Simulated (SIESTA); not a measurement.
The system is NbC (Niobocarbide).

```
Nb C
1.0
     0.00000    2.23455    2.23455
     2.23455    0.00000    2.23455
     2.23455    2.23455    0.00000
Nb C
1 1
Direct
  0.00000 0.00000 0.00000
  0.50000 0.50000 0.50000
```

Base run:

```yaml
Program: SIESTA 5.4.2
Functional: vdW-DF-cx
Potentials_or_basis: PseudoDojo 0.4 standard (PBE files)
Basis: DZP (energy shift 0.003 Ry; two zetas on semicore shells)
Grid_cutoff: 800 Ry
Energy_shift: 0.003 Ry
k_mesh: 10 × 10 × 10
Occupations: fermi-dirac, width 0.05 eV
Spin: no spin polarisation
```

Its results: band gap on the k mesh none (metal or under the smearing width); pressure 1.7 GPa.

Problem. After a change of settings the same cell gave: band gap on the k mesh none (metal or under the smearing width); pressure 19.0 GPa. Which change was it?
A. functional from vdW-DF-cx to AM05; potentials or basis from PseudoDojo 0.4 standard (PBE files) to PseudoDojo 0.4 standard (PBEsol files)
B. functional from vdW-DF-cx to PBEsol; potentials or basis from PseudoDojo 0.4 standard (PBE files) to PseudoDojo 0.4 standard (PBEsol files)
C. functional from vdW-DF-cx to BLYP
D. functional from vdW-DF-cx to LDA; potentials or basis from PseudoDojo 0.4 standard (PBE files) to PseudoDojo 0.4 standard (LDA files)

Solution. C.

Caveats: the potentials were made for another functional, which shifts forces and pressure; the basis of atomic orbitals isn't converged, which shifts pressures, moduli and gaps.

Wall times with 2 atoms in the input: LDA band structure, 1.7 min; PBEsol band structure, 1.7 min; AM05 band structure, 4.2 min; vdW-DF-cx band structure, 4.3 min; BLYP band structure, 4.3 min. They ran on one thread of Arm Neoverse V1 or Intel Xeon Platinum 8175M (Skylake/Cascade Lake). Launch command of the longest: `siesta < NbC.fdf > NbC.out 2>&1`. Each time covers all that its run computed. The hosts were shared with other jobs, which can slow a run.
